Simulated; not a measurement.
A sublattice moved along a line in SrMg

These are results of DFT r2SCAN, scalar-relativistic, plane waves, PAW, not measurements. The runs took a 500 eV cutoff, a Γ-centred 12×12×12 mesh and Gaussian smearing (0.15 eV). No spin polarisation. Energies are free energies at this smearing, counted from the undisturbed cell; pressure is positive in compression.

Reference structure (as given, not relaxed at this level; it stands at 6.6 GPa, and it needn't be the usual structure):

```
Sr Mg
1.0
     3.90000    0.00000    0.00000
     0.00000    3.90000    0.00000
     0.00000    0.00000    3.90000
Sr Mg
1 1
Direct
  0.50000 0.50000 0.50000
  0.00000 0.00000 0.00000
```

Every Mg atom is moved by x along the Cartesian unit vector (-0.577, -0.577, -0.577); the cell and all other atoms stay fixed. The cell is metallic on the mesh throughout.

```tsv
x (Å)	ΔE (meV/cell)	force along x on the moved atoms (eV/Å)	pressure (GPa)
-0.3000	163.5	1.11	7.3
-0.1500	40.2	0.54	6.8
0.0000	0.0	0.00	6.6
0.0375	2.5	-0.13	6.7
0.0750	10.0	-0.27	6.7
0.1125	22.5	-0.40	6.7
0.1875	63.0	?	?
0.2250	91.1	-0.82	7.0
0.2625	?	-0.97	?
```

By symmetry 0.3000 repeats -0.3000, -0.2250 repeats 0.2250, 0.1500 repeats -0.1500, -0.0750 repeats 0.0750 in energy, with the opposite slope along the path.

(1) Give the withheld values.

Answers

(1) force along x on the moved atoms (eV/Å) at x (Å) = 0.1875: -0.68; pressure (GPa) at x (Å) = 0.1875: 6.9; ΔE (meV/cell) at x (Å) = 0.2625: 124.5; pressure (GPa) at x (Å) = 0.2625: 7.2.

Run times: 9 of the runs behind this (r2SCAN single point; inputs of 2 atoms) took 14 to 58 s of wall time each (median 57 s), on one thread of Arm Neoverse N1 or Arm Neoverse V1. Launch command: `dft run input.yaml --threads 1 --pin off --max-ram 2560MiB --backend cpu --events-out ev --progress --plain --runs-dir out`. The hosts were shared, and the program was a development build.
